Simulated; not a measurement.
EuO:

```
Eu O
1.0
     0.00000    2.57195    2.57195
     2.57195    0.00000    2.57195
     2.57195    2.57195    0.00000
Eu O
1 1
Direct
  0.00000 0.00000 0.00000
  0.50000 0.50000 0.50000
```

```yaml
Program: an electronic-structure code
Task: relaxation of cell and atoms
Functional: PBEsol
Dispersion: D4
Potentials_or_basis: built-in PAW
Cutoff: "420 eV (not typed: the program's choice for these potentials)"
k_mesh: 9 × 9 × 9
Occupations: fermi-dirac, width 0.05 eV
Spin: collinear spin, ferromagnetic start
Starting_moments: "[7.0, 0.0] μB"
```

At the start: volume 17.01 Å³/atom.

Q: Where does the relaxation end?

A: It ends after 7 steps and the volume is 15.07 Å³/atom (-11.4 %); space group Fm-3m (No. 225, to 0.05 Å); moment 6.86 μB per cell.

The path:
```
step  energy change (eV)  largest force (eV/Å)  volume (Å³)
   1              0.0000                0.0000        34.03
   2             -0.1406                0.0000        29.29
   3             -0.1474                0.0000        30.44
   4             -0.1486                0.0000        30.24
   5             -0.1418                0.0000        30.24
   6             -0.1423                0.0000        30.13
   7             -0.1420                0.0000        30.13
```

Final structure:
```cif
data_structure
_symmetry_space_group_name_H-M 'P 1'
_symmetry_Int_Tables_number 1
_cell_length_a 3.4929
_cell_length_b 3.4929
_cell_length_c 3.4929
_cell_angle_alpha 60.000
_cell_angle_beta 60.000
_cell_angle_gamma 60.000
_cell_volume 30.13
loop_
_atom_site_label
_atom_site_type_symbol
_atom_site_fract_x
_atom_site_fract_y
_atom_site_fract_z
_atom_site_occupancy
Eu1 Eu 0.00000 0.00000 0.00000 1
O1 O 0.50000 0.50000 0.50000 1
```

Caveat: the plane-wave basis is chosen anew once the cell has moved, so the energies of steps on either side of that aren't comparable; the pressure holds a Pulay correction of +0.5 GPa for the finite cutoff; the volume moved by -11 % from the deposited cell, more than functionals usually miss; a cell with one magnetic atom can't hold antiferromagnetic order, which such compounds often take; without U or exact exchange the f levels are misplaced, which can close gaps and shift moments and volumes; the PAW data sets come from PBE, with cores solved anew for the run's functional, which leaves a small shift of forces and pressure.

Cost: the PBEsol+D4 cell relaxation behind this (2 atoms in its input) took 13 s on 2 threads of Arm Neoverse V1, with a peak memory of 0.33 GiB. The command was `dft run input.yaml --threads 2 --pin off --max-ram 5632MiB --backend cpu --events-out ev --progress --plain --runs-dir out`. The host was shared, so the time is rough. The program was a development build.
